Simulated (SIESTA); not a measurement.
The system is ScB2.

```
CELL_PARAMETERS angstrom
3.15000 0.00000 0.00000
-1.57500 2.72798 0.00000
0.00000 0.00000 3.52000
ATOMIC_POSITIONS crystal
Sc 0.00000 0.00000 0.00000
B 0.66667 0.33333 0.50000
B 0.33333 0.66667 0.50000
```

| Quantity | Value |
| --- | --- |
| Program | SIESTA 5.4.2 |
| Task | single point |
| Functional | PBE |
| Potentials or basis | PseudoDojo 0.4 standard (PBE files) |
| Basis | DZP (energy shift 0.002 Ry; radii capped at 9.5 bohr) |
| Grid cutoff | 800 Ry |
| Energy shift | 0.002 Ry |
| k mesh | 10 × 10 × 8 |
| Occupations | fermi-dirac, width 0.05 eV |
| Spin | no spin polarisation |

On this cell: pressure -0.9 GPa; largest force under 0.003 eV/Å; band gap on the k mesh none (metal or under the smearing width).

The same run follows on a disturbed copy (atoms moved at random, drawn with an rms of 0.05 Å):

```
CELL_PARAMETERS angstrom
3.15000 0.00000 0.00000
-1.57500 2.72798 0.00000
0.00000 0.00000 3.52000
ATOMIC_POSITIONS crystal
Sc 0.00754 0.99281 0.99273
B 0.64789 0.34442 0.50063
B 0.34732 0.66109 0.48738
```

**Question.** What does the disturbed cell give?

**Answer.** The energy (extrapolated to zero smearing) moves by +50.8 meV/atom; pressure 0.9 GPa; largest force 2.294 eV/Å; band gap on the k mesh none (metal or under the smearing width).

Forces in eV/Å, atoms in the order of the input:
```
Sc  -0.391  0.218  0.047
B    2.059 -0.961 -0.317
B   -1.669  0.743  0.270
```

Stress tensor (GPa, compression positive):
```
 3.15 -1.03 -0.02
-1.03  1.17 -0.04
-0.02 -0.04 -1.55
```

Caveats: semicore shells carry a single zeta, which can move pressures by several GPa and volumes by a few percent; the basis of atomic orbitals isn't converged, which shifts pressures, moduli and gaps.

Two timed runs behind this (PBE single point; inputs of 3 atoms) needed 3.3 min of wall time each, on one thread of Arm Neoverse V2. Launch command of the longer: `siesta ScB2.fdf > ScB2.out 2>&1`. The hosts were shared with other jobs.
